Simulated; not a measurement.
## Two runs on ScRu

The cell is the one relaxed in the Materials Project (mp-30867), not relaxed further here; entries there can be hypothetical. The listed cell was then made from it by scaling, straining or moving an atom.

First run: DFT, LDA, all-electron PAW with datasets made for the crystal, scalar-relativistic.

Command: `dft run input.yaml --threads 1 --pin off --max-ram 2048MiB --backend cpu --events-out ev --progress --plain --runs-dir out` The run took 25 s on 1 thread of Arm Neoverse V2 (shared host).

```yaml
crystal:
  lattice:
    - [3.1985335, 0.0, 0.0]
    - [0.0, 3.1985335, 0.0]
    - [0.0, 0.0, 3.1985335]
  atoms:
    - { symbol: Sc, position: [0.5, 0.5, 0.5] }
    - { symbol: Ru, position: [0.0250114623, 0.0, 0.0] }
kpoints:
  mp_grid: { grid: [10, 10, 10] }
scf:
  occupations: { method: fermi_dirac, width: 0.08 }
hamiltonian:
  xc: lda
  pseudopotentials: { kind: all_electron, datasets: crystal }
output:
  forces: true
  stress: true
  eigenvalues: true
  efg: { contact_densities: true }
```

Result: converged; pressure -8.67 GPa; largest force 0.369 eV/Å; 10 SCF iterations.

Spin polarisation is left out, and whether a magnetic state lies lower isn't shown here.

The input is then changed:

```diff
@@ -7,8 +7,9 @@
     - { symbol: Sc, position: [0.5, 0.5, 0.5] }
     - { symbol: Ru, position: [0.0250114623, 0.0, 0.0] }
+  symmetry: { detect: false }
 kpoints:
-  mp_grid: { grid: [10, 10, 10] }
+  mp_grid: { grid: [5, 5, 5] }
 scf:
-  occupations: { method: fermi_dirac, width: 0.08 }
+  occupations: { method: cold, width: 0.1 }
 hamiltonian:
   xc: lda
```

Problem. Predict the outcome of the changed run.

Solution. It converged; pressure -8.34 GPa; largest force 0.410 eV/Å; 10 SCF iterations.
